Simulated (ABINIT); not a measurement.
NbC (Niobocarbide), 2 atoms in the cell. Symmetry: Fm-3m, No. 225, cubic system. The conventional cell has a = 4.469 Å, b = 4.469 Å, c = 4.469 Å, α = 90.00°, β = 90.00°, γ = 90.00°. Nb (site symmetry m-3m) has 6 C at 2.23 Å as nearest neighbours. Around C (site symmetry m-3m) lie 6 Nb at 2.23 Å. 

| Quantity | Value |
| --- | --- |
| Program | ABINIT 10.8.3 (patched build) |
| Task | band structure |
| Functional | PBE |
| Potentials or basis | PseudoDojo NC SR PBE v0.5 standard |
| Cutoff | 1116 eV |
| k mesh | 10 × 10 × 10 |
| Occupations | fermi-dirac, width 0.05 eV |
| Spin | no spin polarisation |

Potentials or basis: PseudoDojo NC SR PBE v0.5 standard.

The run is started by

```bash
$ abinit run.abi > log 2>&1
```

Hardware: 1 thread of Arm Neoverse V1, with other jobs on the host.

Q: Estimate the wall time of this run.

A: Wall time 79 s on 1 thread of Arm Neoverse V1, with other jobs on the host, peak memory 0.13 GiB. Counts: scf iterations 11, mpi ranks 1, k points 47, bands 13, plane waves 1906.
